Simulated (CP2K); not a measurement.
## TiAs under changes of volume

One of the cells (17.663 Å³/atom); the others are scaled copies at fixed shape and fractional positions:

```
As Ti
1.0
     3.68019    0.00000    0.00000
    -1.84009    3.18714    0.00000
     0.00000    0.00000    6.02367
As Ti
2 2
Direct
  0.33333 0.66667 0.25000
  0.66667 0.33333 0.75000
  0.00000 0.00000 0.00000
  0.00000 0.00000 0.50000
```

The cell is a database's computed one.

| Quantity | Value |
| --- | --- |
| Program | CP2K 2026.2 |
| Functional | PBE |
| Potentials or basis | POTENTIAL_UZH As GTH-PBE-q5, Ti GTH-PBE-q12; TZVP-MOLOPT-PBE-GTH basis |
| Density cutoff | 6123 eV |
| k mesh | 8 × 8 × 5 |
| Occupations | fermi-dirac, width 0.05 eV |
| Spin | no spin polarisation |

```tsv
volume (Å³/atom)	energy over the lowest point (meV/atom)	pressure (GPa)
16.603	41.33	10.7
16.957	21.52	7.4
17.310	?	?
17.663	1.44	1.9
18.017	0.00	-0.5
18.370	3.52	-2.6
18.723	11.52	-4.5
```

Q: What does the run at 17.310 Å³/atom give?

A: Energy over the lowest point 8.37 meV/atom; pressure 4.5 GPa.

Worked out: A Birch-Murnaghan fit of order 3 (a polynomial in V^(-2/3)) to the other rows has its minimum at 17.94 Å³/atom with B0 = V·E''(V) = 117 GPa and B' = 4.0 at fixed shape and positions, which overstates the stiffness. It gives 8.45 meV/atom at 17.310 Å³/atom, against the run's 8.37, and -dE/dV = 4.5 GPa, against 4.5.

Energies are extrapolated to zero smearing.

Caveats: the basis of atomic orbitals isn't converged, which shifts pressures, moduli and gaps.

Run times: 7 timed runs behind this (PBE single point; inputs of 4 atoms) took 67 s to 2 min of wall time each (median 79 s), on one thread of Intel Xeon at 2.7 GHz. Launch command: `OMP_NUM_THREADS=1 cp2k.psmp -i tias_eos.inp -o tias_eos.out`. The hosts were shared with other jobs.
